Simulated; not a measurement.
**Ta₂CN: pressure against volume**

Ta₂CN, P4/mmm, a = 3.142 Å, c = 4.453 Å. The structure is a Materials Project entry; whether it is the stable form wasn't checked. The program: PBE, PAW, 420 eV, Γ-centred 14×14×10 mesh on 4 atoms, Gaussian smearing 0.10 eV; no spin polarisation. Shape and atoms are relaxed at each volume; pressure is positive in compression.

| V (Å³/atom) | P (GPa) |
| --- | --- |
| 9.668 | 54.97 |
| 9.998 | 37.75 |
| 10.327 | ? |
| 10.657 | 10.62 |
| 10.987 | -0.02 |
| 11.316 | -9.08 |
| 11.646 | -16.81 |
| 12.085 | -25.36 |

Problem. Take V0 = 10.987 Å³/atom, count pressures from its P0 = -0.02 GPa, fit the third-order Birch–Murnaghan form to the other rows, and predict the missing pressure.

Solution. With the Eulerian strain f = ½[(V0/V)^(2/3) − 1] and y = (P − P0)/[3f(1 + 2f)^(5/2)], the form is the line y = B0 + 1.5 B0 (B0′ − 4) f. Rows (f, y): 0.04450, 332.8; 0.03245, 331.5; 0.01027, 328.2; -0.00974, 325.7; -0.01904, 323.9; -0.03076, 321.8. Means f = 0.004613, y = 327.32; Σ(Δf)² = 0.004415, ΣΔfΔy = 0.6393; the slope is their ratio. y = 326.6 + 144.8 f GPa, so B0 = 326.6 GPa and B0′ = 4 + 2 × (144.8)/(3 × 326.6) = 4.30. At V = 10.327, f = 0.02108, y = 329.65 and P = 23.09 GPa. The run gave 23.10 GPa, so the fit is 0.01 GPa too low, within the rms miss on the fitted rows (0.02 GPa).

The cell has an odd number of electrons and ran without spin polarisation, so a magnetic or disproportionated state may lie lower. Spin–orbit coupling is left out, which can shift energies with elements as heavy as these.

Cost: 8 runs of about 3.5 core-minutes in all, on Intel Xeon Platinum 8259CL (Skylake/Cascade Lake) (shared hosts).